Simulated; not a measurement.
Crystal: SiC (Moissanite 3C).

```
CELL_PARAMETERS angstrom
0.00000 2.17900 2.17900
2.17900 0.00000 2.17900
2.17900 2.17900 0.00000
ATOMIC_POSITIONS crystal
Si 0.00000 0.00000 0.00000
C 0.75000 0.75000 0.75000
```

* Program: an electronic-structure code
* Task: relaxation of cell and atoms
* Functional: revPBE
* Potentials or basis: all-electron LAPW, scalar-relativistic
* Basis error allowed: 0.001 eV/atom
* k mesh: 10 × 10 × 10
* Occupations: fermi-dirac, width 0.05 eV
* Spin: no spin polarisation

At the start: volume 10.35 Å³/atom.

Question: How do energy, volume and symmetry change on relaxing?

Answer: Over 5 steps the energy falls by 4.8 meV/atom and the volume is 10.62 Å³/atom (+2.7 %); space group F-43m (No. 216, to 0.05 Å).

The path:
```csv
step,energy change (eV),largest force (eV/Å),volume (Å³)
1,0.0000,0.0000,20.69
2,-0.0074,0.0000,20.98
3,-0.0096,0.0000,21.23
4,-0.0096,0.0000,21.24
5,-0.0096,0.0000,21.24
```

Final structure:
```
Si C
1.0
     0.00000    2.19817    2.19817
     2.19817    0.00000    2.19817
     2.19817    2.19817    0.00000
Si C
1 1
Direct
  0.00000 0.00000 0.00000
  0.75000 0.75000 0.75000
```

The revPBE cell relaxation behind this (2 atoms in its input) needed 16 s on one thread of Intel Xeon Platinum 8375C (Ice Lake), with a peak memory of 0.31 GiB. Command: `dft run input.yaml --threads 1 --pin off --max-ram 3072MiB --backend cpu --events-out ev --progress --plain --runs-dir out`. The host was shared, so the time is rough. The program was a development build.
